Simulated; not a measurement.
## P3N5 (C2/c) by several functionals

All numbers come from an electronic-structure code. No spin polarisation and no zero-point or thermal motion.

Structure: a 16-atom cell of P3N5 (C2/c) from a materials database, at its r2SCAN minimum. Around P lie 4 N at 1.56–1.67 Å; around P lie 4 N at 1.55–1.71 Å and 1 P at 2.56 Å; around N lie 3 P at 1.67–1.71 Å; around N lie 2 P at 1.56 Å; around N lie 2 P at 1.55 Å.

Space group C2/c (No. 15). a = 8.132 Å, b = 5.863 Å, c = 9.183 Å, α = 90.00°, β = 115.73°, γ = 90.00°
```tsv
atom	site	symmetry	x	y	z
P	4e	2	0.5000	0.0175	0.7500
P	8f	1	0.6340	0.7041	0.0551
N	8f	1	0.8552	0.6446	0.0999
N	8f	1	0.6315	0.1388	0.6914
N	4a	-1	0.0000	0.0000	0.0000
```

Gaps on the r2SCAN cell, each the least over its mesh and the special points:
```
 level  k mesh  gap (eV)      kind   edges  least direct gap (eV)
   PBE   6×6×4      3.67  indirect  Γ → V₂                   3.92
r2SCAN   6×6×4      4.15  indirect  Γ → V₂                   4.41
 HSE06   4×4×2      5.06  indirect  Γ → V₂                   5.33
  PBE0   4×4×2      5.81  indirect  Γ → V₂                   6.08
```
PBE: smearing of 0.02 eV; the others have fixed occupations.
Wave cutoffs: 420 eV, 500 eV (r2SCAN).
Points off the special ones are mesh points or PBE's searched band edges, reused at the other levels.

HSE06 gives an indirect gap of 5.06 eV, from Γ to V₂; the least direct gap is 5.33 eV at V₂.

r2SCAN covers 35 % of the step from PBE to HSE06. Among these functionals the gap stays indirect.

r2SCAN (ground state on 6×6×4): The electronic dielectric tensor ε∞ is a tensor with principal values 3.55, 3.76, 4.02. Born charges, averaged over directions: P +4.25 to +4.30, N -2.68 to -2.52 e. The program notes that the ground state's band table doesn't vouch for all the bands that the response reads.

The meshes of the hybrids are coarse, so their gaps aren't converged to the digits shown.

Run times: 7 timed runs behind this (inputs of 16 atoms) needed 25 s to 3.9 min of wall time each (median 48 s), on one NVIDIA H100 GPU, with 2 threads of AMD EPYC 7R13 (Zen 3). Of these: PBE relaxation, 25 s; r2SCAN single point, 36 s; PBE band structure, 37 s; r2SCAN relaxation, 48 s; PBE0 single point, 2.1 min; HSE06 single point, 2.4 min. Each time covers all that its run computed. The hosts were shared, and the program was a development build.
